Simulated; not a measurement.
A plane-wave DFT run (scalar-relativistic PAW potentials unless the input names others): input and command.

```yaml
crystal:
  lattice:
    - [2.4649796655, 0.0, 0.0]
    - [-1.2324898327, 2.1347350101, 0.0]
    - [0.0, 0.0, 7.0079699359]
  atoms:
    - { symbol: C, position: [0.0, 0.0, 0.0025] }
    - { symbol: C, position: [0.0, 0.0, 0.5025] }
    - { symbol: C, position: [0.3333333333, 0.6666666667, 0.0025] }
    - { symbol: C, position: [0.6666666667, 0.3333333333, 0.5025] }
basis:
  ecutwfc: 420
kpoints:
  mp_grid: { grid: [24, 24, 8] }
hamiltonian:
  xc: pbe
  dispersion: d3bj
scf:
  occupations: { method: gaussian, width: 0.15 }
  max_iter: [1, 2]
output:
  forces: true
  eigenvalues: true
  stress: true
```

```bash
dft run input.yaml --threads 2 --pin off --max-ram 5120MiB --backend cpu --events-out ev --progress --plain --runs-dir out
```

Problem. What is wrong with this input?

Solution. The program refuses it, because of a value of the wrong type (scf.max_iter: not typed → [1, 2]). Without that key it is accepted.

Abridged log:
```
Error: YAML parse error: error: line 20 column 13: expected string scalar
  --> <input>:20:13
   |
18 | scf:
19 |   occupations: { method: gaussian, width: 0.15 }
20 |   max_iter: [1, 2]
   |             ^ expected string scalar
21 | output:
22 |   forces: true
   |
```